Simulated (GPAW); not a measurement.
Here is a GPAW 26.7.0 calculation.

File run.py:

```python
from ase.filters import FrechetCellFilter
from ase.io import read, write
from ase.optimize import BFGS
from gpaw import GPAW, PW

atoms = read('PtSe2.xyz')

calc = GPAW(mode=PW(600),
            xc='mBEEF',
            kpts={'size': (6, 6, 4), 'gamma': True},
            occupations={'name': 'fermi-dirac', 'width': 0.05},
            nbands=26,
            convergence={'density': 1e-06, 'energy': 1e-06, 'eigenstates': 1e-10},
            maxiter=150,
            txt='gpaw.txt')
atoms.calc = calc
opt = BFGS(FrechetCellFilter(atoms), trajectory='relax.traj', logfile='-')
done = opt.run(fmax=0.02, steps=60)
calc.write('gs.gpw')
write('result.traj', atoms)
print('Converged:', done)
print('Cell:', atoms.cell.cellpar().round(4))
print('Volume:', round(atoms.get_volume(), 4))
print(atoms.get_scaled_positions().round(5))
```

PtSe2.xyz

```xyz
3
Lattice="3.7240000000 0.0000000000 0.0000000000 -1.8620000000 3.2250786037 0.0000000000 0.0000000000 0.0000000000 5.0620000000" Properties=species:S:1:pos:R:3 pbc="T T T"
Pt     0.0000000000      0.0000000000      0.0000000000
Se     1.8620000002      1.0750262011      3.7965000000
Se    -0.0000000002      2.1500524026      1.2655000000
```

Potentials or basis: GPAW PAW data sets (gpaw-data 1.2.1), pw.

Launch:

```sh
$ OMP_NUM_THREADS=1 python run.py
```

(1) Predict the relaxed volume.

(2) Predict the relaxed cell.

Answers

(1) 25.40 Å³/atom.

(2) a = 3.696 Å, b = 3.696 Å, c = 6.443 Å, α = 90.00°, β = 90.00°, γ = 120.00°.

Caveat: the real-space grid changes only in steps as the cell moves; the volume moved by over 15 % at a fixed basis, so the end points are rough; the PAW data sets were made with another functional, which shifts forces and pressure a little; the volume moved by +25 % from the deposited cell, more than functionals usually miss.

Cost: the mBEEF cell relaxation behind this (3 atoms in its input) took 14 min on one thread of AMD EPYC 9R14 (Zen 4). The host was shared with other jobs.
